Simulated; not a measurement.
# ZrC (Fm-3m): a series of runs, part 2 of 2

Earlier steps stand in the parts before.

### Step 3. Phonons, PBEsol

input.yaml

```yaml
crystal:
  lattice:
    - [0.0, 2.365, 2.365]
    - [2.365, 0.0, 2.365]
    - [2.365, 2.365, 0.0]
  atoms:
    - { symbol: Zr, position: [0.5, 0.5, 0.5] }
    - { symbol: C, position: [0.0, 0.0, 0.0] }
hamiltonian:
  xc: pbesol
  pseudopotentials: { kind: paw }
kpoints:
  mp_grid: { grid: [8, 8, 8] }
scf:
  occupations: { method: fermi_dirac, width: 0.05 }
phonons:
  method: dfpt
  qmesh: [2, 2, 2]
  temperatures: { t_max: 1000, t_step: 100 }
  qpath:
    path:
      - [[0.0, 0.0, 0.0], [0.5, 0.0, 0.5], [0.5, 0.25, 0.75], [0.375, 0.375, 0.75], [0.0, 0.0, 0.0], [0.5, 0.5, 0.5], [0.625, 0.25, 0.625], [0.5, 0.25, 0.75], [0.5, 0.5, 0.5], [0.375, 0.375, 0.75]]
      - [[0.625, 0.25, 0.625], [0.5, 0.0, 0.5]]
    npoints: 8
```

Potentials or basis: built-in PAW.

Command:

```
dft run input.yaml --threads 2 --pin off --max-ram 5632MiB --backend cpu --events-out ev --progress --plain --runs-dir out
```

Standard output:

```text
Warning: RAYON_NUM_THREADS=2 ignored (pool sized by the plan → 2); use --threads N
Engine: dft, aarch64-unknown-linux-gnu
Pseudopotentials: kind: paw
Pseudopotential: Zr, paw, valence charge 12, recommended cutoff 420 eV (normal), Zr.paw
Pseudopotential: C, paw, valence charge 4, recommended cutoff 420 eV (normal), C.paw
Functional definition: PBEsol
  exchange = pbesol_x
  correlation = pbesol_c
Crystal: 2 atoms, lattice volume = 26.456 Å³
Basis set: ecut = 420 eV, 531 PW (Γ), exchange–correlation on 48×48×48 points (8 copies of the dense FFT grid, shifted against one another)
Bands: 12, of which v1, the nominal top of the filled ones, is band 8 counted from 1 (7 counted from 0)
Symmetry: 48 space group operations
k-points: 29 of 512
Non-local potential: Zr, projectors of the file, l = 0: 3, l = 1: 2, l = 2: 2, l = 3: 2
Non-local potential: C, projectors of the file, l = 0: 2, l = 1: 2, l = 2: 1
PAW form: soft (Blöchl's): semilocal exchange-correlation on the pseudo side does not see the compensation charge
PAW frozen core: Zr, regenerated for the run's functional, and the local potential with it (the file was generated under x = pbe(κ = 0.804, μ = 0.2195149727645171), c = pbe(β = 0.06672455060314922))
PAW frozen core: C, regenerated for the run's functional, and the local potential with it (the file was generated under x = pbe(κ = 0.804, μ = 0.2195149727645171), c = pbe(β = 0.06672455060314922))
PAW one-centre angular grid: Zr, 590 points (default); XC on 64 Gauss nodes
PAW one-centre angular grid: C, 110 points (default); XC on 64 Gauss nodes
Initial density: superposition of atomic densities (neutral atoms: chi_scale 0, normalization atom), corrected by the library's trained network
Initial wavefunctions: pseudopotential atomic-orbital guess
Functional: x = pbesol(κ = 0.804, μ = 0.12345679012345678), c = pbesol(β = 0.046)
SCF iter   1: F=—  HF=-4377.149650 eV  |F-HF|=—  |Δ(HF+E_count)|=         —  Δρ=8.23e-3  dr2=2.27e-2  ethr=1.77e-3  ⟨swp⟩=5.0  Hψ=1741  notcnv=0
preconditioner: auto → none  [insulator: Δε(μ)=0.137 eV  Ē_g=17.851 eV  σ=0.050 eV  W_gap=0.50  n_scr=8 (ndim 8)  ℏωp=27.0 eV  f_vac=0.000  D(μ)=0.37/eV (n_scr^D=0)  ε∞_Penn≈3.3]
SCF iter   2: F=—  HF=-4377.144369 eV  |F-HF|=—  |Δ(HF+E_count)|=   5.28e-3  Δρ=2.39e-3  dr2=1.95e-3  ethr=1.42e-4  ⟨swp⟩=1.6  Hψ=606  notcnv=0
SCF iter   3: F=—  HF=-4377.143995 eV  |F-HF|=—  |Δ(HF+E_count)|=   3.74e-4  Δρ=4.14e-4  dr2=2.99e-5  ethr=1.22e-5  ⟨swp⟩=2.0  Hψ=434  notcnv=0
SCF iter   4: F=—  HF=-4377.143995 eV  |F-HF|=—  |Δ(HF+E_count)|=   2.90e-8  Δρ=9.16e-5  dr2=1.32e-6  ethr=1.87e-7  ⟨swp⟩=2.0  Hψ=414  notcnv=0
SCF iter   5: F=—  HF=-4377.143995 eV  |F-HF|=—  |Δ(HF+E_count)|=   8.65e-8  Δρ=4.83e-6  dr2=2.08e-9  ethr=8.23e-9  ⟨swp⟩=2.4  Hψ=466  notcnv=0
SCF iter   6: F=—  HF=-4377.143995 eV  |F-HF|=—  |Δ(HF+E_count)|=   2.68e-9  Δρ=6.21e-7  dr2=2.62e-11  ethr=1.30e-11  ⟨swp⟩=2.1  Hψ=566  notcnv=0
SCF iter   7: F=-4377.143995 eV  HF=-4377.143995 eV  |F-HF|=9.09e-13  |Δ(HF+E_count)|=  4.55e-12  Δρ=7.98e-8  dr2=2.30e-13  ethr=1.00e-12  ⟨swp⟩=5.5  Hψ=1309  notcnv=0
SCF 1 converged in 7 iterations: F = -4377.143995 eV  dr2 = 2.30e-13
Initial density: read from a saved state, or passed on in memory by an earlier SCF of this step, an earlier step, the calling program or the single point that the run made first
iter 1 solved again at ethr=5.84e-8 eV; its pass at ethr=3.10e-3 eV (dr2=9.34e-6 eV) is discarded
SCF iter   1: F=—  HF=-4377.143996 eV  |F-HF|=—  |Δ(HF+E_count)|=         —  Δρ=1.27e-6  dr2=4.14e-10  ethr=5.84e-8  ⟨swp⟩=3.1  Hψ=2732  notcnv=0
eigensolver tolerance schedule: the retry pair's looser diagonalisation over-reported the residual by 22579.71 of it (diagonalisation noise at 0.74 of the residual, at the tolerance the schedule requests for it); recorded, not acted on — ethr = c·dr2/N_el stays at c = 1.0e-1
preconditioner: auto → none  [metal: Δε(μ)=0.106 eV  Ē_g=17.865 eV  σ=0.050 eV  W_gap=0.42  n_scr=8 (ndim 8)  ℏωp=27.0 eV  f_vac=0.000  D(μ)=0.37/eV (n_scr^D=0)]
SCF iter   2: F=—  HF=-4377.143995 eV  |F-HF|=—  |Δ(HF+E_count)|=   1.09e-6  Δρ=8.27e-7  dr2=2.02e-10  ethr=2.59e-12  ⟨swp⟩=3.0  Hψ=761  notcnv=0
SCF iter   3: F=—  HF=-4377.143995 eV  |F-HF|=—  |Δ(HF+E_count)|=  3.64e-11  Δρ=4.68e-7  dr2=6.12e-11  ethr=1.26e-12  ⟨swp⟩=1.0  Hψ=349  notcnv=0
iter 4 did not close the SCF: its close was put off for the readings that it lacked (scf_convergence_deferred on its scf_iter line)
SCF iter   4: F=-4377.143995 eV  HF=-4377.143995 eV  |F-HF|=9.09e-13  |Δ(HF+E_count)|=  1.91e-11  Δρ=8.33e-8  dr2=1.99e-12  ethr=1.00e-12  ⟨swp⟩=1.2  Hψ=356  notcnv=0
iter 5 did not close the SCF: its close was put off for the readings that it lacked (scf_convergence_deferred on its scf_iter line)
SCF iter   5: F=-4377.143995 eV  HF=-4377.143995 eV  |F-HF|=7.28e-12  |Δ(HF+E_count)|=  9.09e-13  Δρ=1.83e-7  dr2=9.68e-12  ethr=1.00e-12  ⟨swp⟩=1.0  Hψ=348  notcnv=0  recentre
iter 6 did not close the SCF: its close was put off for the readings that it lacked (scf_convergence_deferred on its scf_iter line)
SCF iter   6: F=-4377.143995 eV  HF=-4377.143995 eV  |F-HF|=6.37e-12  |Δ(HF+E_count)|=  9.09e-13  Δρ=1.60e-7  dr2=5.92e-12  ethr=1.00e-12  ⟨swp⟩=1.0  Hψ=348  notcnv=0
iter 7 did not close the SCF: its close was put off for the readings that it lacked (scf_convergence_deferred on its scf_iter line)
SCF iter   7: F=-4377.143995 eV  HF=-4377.143995 eV  |F-HF|=1.82e-12  |Δ(HF+E_count)|=  2.73e-12  Δρ=8.01e-8  dr2=1.55e-12  ethr=1.00e-12  ⟨swp⟩=1.0  Hψ=348  notcnv=0
SCF iter   8: F=-4377.143995 eV  HF=-4377.143995 eV  |F-HF|=9.09e-13  |Δ(HF+E_count)|=    0.00e0  Δρ=3.97e-8  dr2=3.60e-13  ethr=1.00e-12  ⟨swp⟩=1.0  Hψ=812  notcnv=0
SCF 2 converged in 8 iterations: F = -4377.143995 eV  dr2 = 3.60e-13
phonons: the bands overlap, so this run is a metal and interpolates without the dipole-dipole term. If the crystal is really an insulator or semiconductor, its LO-TO splitting is missing
NSCF: frozen V_eff on 29 k-points
NSCF: frozen V_eff on 59 k-points
DFPT response loops at q = (0, 0, 0) (fractional): preconditioner auto → Kerker (q_TF=auto, 2.509 Å⁻¹) (partly filled bands, converged f_vac=0.000); β = 1.00, the filter's whole step (`scf.mixing.beta` (0.50) is not read by the response loops under this deck's `scf.mixing.preconditioner`; to damp them name `kerker` or `kerker_dos`, under which they read `scf.mixing.beta`, and type it under 1.00, their step now; both keys bind the ground state too); Broyden in place of MSR1
NSCF: frozen V_eff on 300 k-points
DFPT response loops at q = (0, 0, -0.5) (fractional): mixed as the last ones told, above
NSCF: frozen V_eff on 190 k-points
DFPT response loops at q = (0, -0.5, -0.5) (fractional): mixed as the last ones told, above
SCF converged after 7 iterations
Free energy (F): -4377.143995 eV
Harris-Foulkes:  -4377.143995 eV  (|F-HF|=9.09e-13)
Internal energy: -4377.141093 eV  (E = F + TS)
E sigma→0 (E₀):  -4377.142544 eV
Entropy (-TS):   -0.002902 eV (-1.451 meV/atom)
Fermi energy:    14.381632 eV
--- Per-component energies (eV) ---
  E_band       = -55.187147
  E_kinetic    = 420.497414
  E_local      = -605.243851  (includes V_loc(G=0)·N_el)
  E_nonlocal   = 105.971744
  E_hartree    = 180.665810
  E_xc         = -209.250553
  E_vxc        = -251.110068  (∫ρ·V_xc dr)
  E_paw        = -2994.104689  (= ΣΔE_a)
  E_vpaw       = -86.634044  (= ΣTr[D̂ρ^β])
  E_aug_tail   = 0.000038  (compensation charges beyond the density's cutoff)
  E_ewald      = -1275.863827
  E_core_change = 0.186821  (= ΣΔE_core)
  E_smearing   = -0.002902  (= −TS)
  E_closure    = 0.000000  (closes the sum)
  Σ components = -4377.143995   (vs F -4377.143995, Δ=0.00e0)
--- Band table (eV; the first three rows and the last of 29) ---
  k-point 0: bands = ["-33.6201", "-11.3718", "-11.3718", "-11.3718", "3.2096", "15.3761", "15.3761", "15.3761", "15.4786", "15.4786", "15.4786", "17.1785"]
  k-point 1: bands = ["-33.6064", "-11.4985", "-11.3830", "-11.3830", "3.5511", "13.6747", "14.0577", "14.0577", "15.9767", "15.9767", "16.4433", "18.7120"]
  k-point 2: bands = ["-33.5730", "-11.7922", "-11.4099", "-11.4099", "4.4490", "11.7077", "12.7042", "12.7042", "16.9260", "16.9260", "17.1497", "21.0875"]
  k-point 28: bands = ["-33.4940", "-11.8587", "-11.8587", "-11.6629", "5.0810", "11.8240", "12.0791", "12.0791", "17.6507", "17.6507", "19.9750", "21.2991"]
--- Phonons (Γ-DFPT): 2 representative perturbations + reference (Σ response iterations 6) ---
  ASR residual: 6.279e-5 → 0.000e0 eV/Å²; symmetrization residual: 4.945e-7 eV/Å²
  ASR residual per site (eV/Å²): 6.28e-5 8.51e-6
  Γ frequencies (cm⁻¹): 0.00 0.00 0.00 418.78 418.78 418.78
--- Phonons (arbitrary-q DFPT): 3 irreducible q on the 2×2×2 mesh ---
  q = [0.0000, 0.0000, 0.0000] (star 1, of the zone-centre solve; hermiticity 1.44e-7, symmetrization 2.29e-14): -0.00 -0.00 0.00 418.78 418.78 418.78
  q = [0.0000, 0.0000, -0.5000] (star 4, 2 solved perturbations on 150 of 512 k-point pairs; hermiticity 2.27e-9, symmetrization 1.01e-9): 173.54 173.54 313.69 497.53 497.53 637.72
  q = [0.0000, -0.5000, -0.5000] (star 3, 4 solved perturbations in 308 linear systems a pass and spin channel, the states on 95 of 512 k-point pairs; hermiticity 3.08e-8, symmetrization 4.31e-9): 205.35 205.35 248.76 441.65 441.65 509.02
  sum rule: each row above includes the acoustic sum rule's correction from the zone centre's row sums; it moved no ω² by more than (0.44 cm⁻¹)²
  mesh force constants: q→R imaginary residual 4.24e-18; ASR residual 6.279e-5 → 0.000e0 eV/Å²; symmetrization residual 1.066e-14 eV/Å²
  interpolated dispersion: 82 rows × 6 modes
  density of states and harmonic sums: on the 22×22×22 q-mesh, interpolated from the force constants of a 2×2×2 supercell (no non-analytic term)
  largest difference from the sums on the solved wave vectors: F 5.12e-2 eV, S 8.35e-5 and C_V 3.23e-5 eV/K
  zero-point energy: 0.131778 eV/cell   skipped modes (ω ≤ 0): 3   left out of the sums: 4.70e-5 of the cell's modes: C_V's classical limit lies that fraction below 3 k_B per atom; for a crystal, a wire or a layer, F and S can be off by more, and a phonons.interpolated_qmesh denser along its periods is the remedy for the sampling
```

Wall time 11 s (2 threads of Arm Neoverse V2, shared host); peak memory 0.38 GiB.

What came out:

| Property | Result |
| --- | --- |
| Free energy | -4377.1440 eV |
| Band gap on the k mesh | none (metal or under the smearing width) |
| Highest phonon frequency | 638 cm⁻¹ |

Phonon frequencies in cm⁻¹ (negative: imaginary):
| q point | frequencies |
| --- | --- |
| (0.000, 0.000, 0.000) | 0 0 0 419 419 419 |
| (0.000, 0.000, -0.500) | 174 174 314 498 498 638 |
| (0.000, -0.500, -0.500) | 205 205 249 442 442 509 |

Caveat: the q mesh is small, so phonon branches between its points and thermal values are rough; the PAW data sets come from PBE, with cores solved anew for the run's functional, which leaves a small shift of forces and pressure.

### Step 4. Elastic constants, PBEsol

input.yaml

```yaml
crystal:
  lattice:
    - [0.0, 2.365, 2.365]
    - [2.365, 0.0, 2.365]
    - [2.365, 2.365, 0.0]
  atoms:
    - { symbol: Zr, position: [0.5, 0.5, 0.5] }
    - { symbol: C, position: [0.0, 0.0, 0.0] }
hamiltonian:
  xc: pbesol
  pseudopotentials: { kind: paw }
kpoints:
  mp_grid: { grid: [8, 8, 8] }
scf:
  occupations: { method: fermi_dirac, width: 0.05 }
output:
  forces: true
  stress: true
elastic:
  mode: relaxed_ion
  stencil: two_point
```

Command:

```
dft run input.yaml --threads 2 --pin off --max-ram 5632MiB --backend cpu --events-out ev --progress --plain --runs-dir out
```

Wall time 3.2 s (2 threads of Arm Neoverse V2, shared host); peak memory 0.26 GiB.

Results (log left out):

| Quantity | Value |
| --- | --- |
| Free energy | -4377.1440 eV |
| Pressure | -8.5 GPa |
| Band gap on the k mesh | none (metal or under the smearing width) |
| Elastic constants C11, C12, C44 | 407, 98, 151 GPa |
| Voigt bulk modulus | 201 GPa |

Levels at points of the mesh, in eV from the Fermi level:
```
             k point  band 6  band 7  band 8  band 9  band 10  band 11
  (0.00, 0.00, 0.00)    0.99    0.99    0.99    1.10     1.10     1.10
 (0.00, 0.00, -0.50)   -5.22   -2.83   -2.83    4.44     4.44     5.26
(0.00, -0.50, -0.50)   -2.04   -1.71    0.10    0.10     4.41     5.58
```

Elastic tensor in Voigt notation (GPa, in the Cartesian axes of the cell as first typed):
```
407  98  98   0   0   0
 98 407  98   0   0   0
 98  98 407   0   0   0
  0   0   0 151   0   0
  0   0   0   0 151   0
  0   0   0   0   0 151
```

Caveat: the cell is more than 3 GPa from zero pressure, which shifts response properties; elastic constants of metals need much finer meshes, so these are rough; the PAW data sets come from PBE, with cores solved anew for the run's functional, which leaves a small shift of forces and pressure.

### Step 5. Density of states, PBEsol

input.yaml, as its differences from that of step 4:

```diff
@@ -15,2 +15,3 @@
   occupations: { method: fermi_dirac, width: 0.05 }
+  n_extra_bands: 6
 output:
@@ -18,4 +19,3 @@
   stress: true
-elastic:
-  mode: relaxed_ion
-  stencil: two_point
+  eigenvalues: true
+  dos: { projected: false, de: 0.05, nscf_kmesh: { grid: [12, 12, 12] } }
```

Command:

```
dft run input.yaml --threads 2 --pin off --max-ram 5632MiB --backend cpu --events-out ev --progress --plain --runs-dir out
```

Run time: 0.78 s. Hardware: 2 threads of Arm Neoverse V2, shared host; peak memory 0.2 GiB.

The run converged. Its results:

| Property | Result |
| --- | --- |
| Free energy | -4377.1440 eV |
| Pressure | -8.5 GPa |
| Band gap on the k mesh | none (metal or under the smearing width) |
| Density of states at the Fermi level | 0.23 states/eV per cell |

Levels at points of the mesh, in eV from the Fermi level:
| k point | band 4 | band 5 | band 6 | band 7 | band 8 | band 9 | band 10 | band 11 | band 12 | band 13 |
| --- | --- | --- | --- | --- | --- | --- | --- | --- | --- | --- |
| (0.00, 0.00, 0.00) | -25.75 | -11.17 | 0.99 | 0.99 | 0.99 | 1.10 | 1.10 | 1.10 | 2.80 | 2.80 |
| (0.00, 0.00, -0.50) | -25.83 | -8.14 | -5.22 | -2.83 | -2.83 | 4.44 | 4.44 | 5.26 | 6.44 | 10.00 |
| (0.00, -0.50, -0.50) | -26.02 | -9.97 | -2.04 | -1.71 | 0.10 | 0.10 | 4.41 | 5.58 | 5.58 | 7.85 |

States per cell in windows of 1 eV (zero at the Fermi level; states under -8 eV left out):
```csv
from (eV),total
-8.0,0.00
-7.0,0.00
-6.0,0.01
-5.0,0.48
-4.0,1.00
-3.0,2.74
-2.0,1.33
-1.0,0.43
0.0,0.36
1.0,0.63
2.0,0.89
3.0,1.19
4.0,2.05
5.0,1.69
6.0,0.79
7.0,1.36
```

Caveat: the PAW data sets come from PBE, with cores solved anew for the run's functional, which leaves a small shift of forces and pressure.

### Step 6. The runs side by side

```csv
task,spin,k mesh,points for each segment of the path,q mesh,atoms under strain,gap on the mesh (eV),pressure (GPa)
band structure,"SOC, no magnetisation",10 × 10 × 10,14,-,-,none,-8.5
phonons,off,8 × 8 × 8,8,2 × 2 × 2,-,none,-
elastic constants,off,8 × 8 × 8,-,-,relaxed,none,-8.5
density of states,off,8 × 8 × 8,-,-,-,none,-8.5
```

Alike in all rows: level PBEsol; potentials or basis built-in PAW; cell as given; cutoff (eV) 420; smearing fermi-dirac 0.05 eV.

Every run on the cell as given and a fine mesh finds a metal.

Caveats: the PAW data sets come from PBE, with cores solved anew for the run's functional, which leaves a small shift of forces and pressure; the cell is more than 3 GPa from zero pressure, which shifts response properties (some runs); elastic constants of metals need much finer meshes, so these are rough (some runs).

Total energies depend on the potentials used, so only differences within one code and one set of settings carry meaning.
